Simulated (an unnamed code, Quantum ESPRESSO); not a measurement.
SnPt: 3 runs at one level of theory

```
CELL_PARAMETERS angstrom
4.10140 0.00000 0.00000
-2.05070 3.55192 0.00000
0.00000 0.00000 5.44050
ATOMIC_POSITIONS crystal
Pt 0.00000 0.00000 0.50000
Pt 0.00000 0.00000 0.00000
Sn 0.66667 0.33333 0.75000
Sn 0.33333 0.66667 0.25000
```

Alike in all runs: task band structure; functional PBEsol; k mesh 8 × 8 × 5; occupations fermi-dirac, width 0.05 eV; no spin polarisation; no spin-orbit coupling. Pressure is positive in compression and, in plane waves, holds the error of the finite cutoff, which the unnamed code's Pulay term estimates and takes out.

```csv
program and potentials,plane-wave cutoff (eV),notes,pressure (GPa)
"unnamed code, all-electron LAPW, scalar-relativistic",-,-,1.56
"unnamed code, PAW datasets made for the crystal",280,12 valence electrons an atom on average,1.55
"Quantum ESPRESSO, PseudoDojo 0.4.1 SR PBEsol standard",1143,16 valence electrons an atom on average,1.96
```

The pressure spans 1.55 (unnamed code, PAW datasets made for the crystal) to 1.96 GPa (Quantum ESPRESSO, PseudoDojo 0.4.1 SR PBEsol standard), with all-electron results at 1.56.

The functional is the same throughout but for its coding, so the spread measures potentials, basis and numerics; runs on potential files found faulty are left out.

Wall-clock times with 4 atoms in the input: PBEsol band structure in the unnamed code (2 runs), 20 to 31 s each on 2 threads of Arm Neoverse V2. The times give a sense of scale. The hosts were shared, and the unnamed code was a development build. The version of Quantum ESPRESSO was 7.5.
